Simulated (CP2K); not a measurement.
BaMn2P2:

```xyz
5
Lattice="7.1271 0.0000 0.0000 4.8405 5.2312 0.0000 -5.9838 -2.6156 2.8546" Properties=species:S:1:pos:R:3 pbc="T T T"
Ba    0.0000    0.0000    0.0000
Mn    2.4202    2.6156    1.4273
Mn    3.5636    0.0000    1.4273
P     7.6952    3.3637    0.0000
P     4.2724    1.8676    0.0000
```

Program: CP2K 2026.2. Alike in all runs: task single point; level PBE; potentials or basis POTENTIAL_UZH Ba GTH-PBE-q10, P GTH-PBE-q5; GTH_POTENTIALS Mn GTH-PBE-q15; DZVP-MOLOPT-PBE-GTH, DZVP-MOLOPT-SR-GTH basis; cell as given; k mesh 7 × 7 × 7; smearing fermi-dirac 0.05 eV.

Order these runs on this cell by their pressure, lowest first.
A. spin collinear, ferromagnetic start; MULTIPLICITY of the start 9; ADDED_MOS [22, 30]
B. spin collinear, zero start; MULTIPLICITY of the start 1; ADDED_MOS [22, 22]
C. spin collinear, ferrimagnetic start; MULTIPLICITY of the start 3; ADDED_MOS [22, 24]

B (-14.5 GPa), A (-3.1 GPa), C (-1.5 GPa).

Caveats: the basis of atomic orbitals isn't converged, which shifts pressures, moduli and gaps.

Run times: 3 timed runs behind this (PBE single point; inputs of 5 atoms) took 3.4 to 8.7 min of wall time each, on one thread of Arm Neoverse V2. Launch command: `OMP_NUM_THREADS=1 cp2k.psmp -i bamn2p2_scf.inp -o bamn2p2_scf.out`. The hosts were shared, so the times are rough.
